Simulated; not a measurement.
Property card for MgAu

Theory: DFT PBEsol, scalar-relativistic, plane waves, PAW.

Plane waves to 420 eV, a k mesh through Γ of 14×14×14 on the computed 2-atom cell and Gaussian smearing (0.10 eV); no spin polarisation.

The structure is relaxed at this level of theory with its symmetry kept. Whether it is the stable form of this composition wasn't checked.

```cif
data_structure
_symmetry_space_group_name_H-M 'Pm-3m'
_symmetry_Int_Tables_number 221
_cell_length_a 3.2580
_cell_length_b 3.2580
_cell_length_c 3.2580
_cell_angle_alpha 90.000
_cell_angle_beta 90.000
_cell_angle_gamma 90.000
_cell_volume 34.58
loop_
_atom_site_label
_atom_site_type_symbol
_atom_site_symmetry_multiplicity
_atom_site_Wyckoff_symbol
_atom_site_fract_x
_atom_site_fract_y
_atom_site_fract_z
_atom_site_occupancy
Mg1 Mg 1 b 0.50000 0.50000 0.50000 1
Au1 Au 1 a 0.00000 0.00000 0.00000 1
```

Q: Formation energy from the elements' standard states (uncorrected)?

A: -0.598 eV/atom.

Q: Density of states at the Fermi level?

A: 0.55 states/eV per cell.

Q: Bulk modulus?

A: 93 GPa.

Q: Its pressure derivative?

A: 4.8.

Q: Bader charges (e)?

A: Mg (1 in the cell) 1.57, Au (1 in the cell) -1.57.

Spin-orbit coupling is left out, which matters for the bands of heavy elements.

Cost: 11 of the runs behind this took 0.79 to 22 s of wall time each (median 5.2 s), on 1 to 4 threads of Arm Neoverse V1 (where recorded). Of these: PBEsol single point (8 runs), 4.3 to 22 s each on one thread; PBEsol cell relaxation, 14 s on one thread. The times give a sense of scale, and aren't a controlled comparison. Some hosts were shared, so the times are rough. The program was a development build.
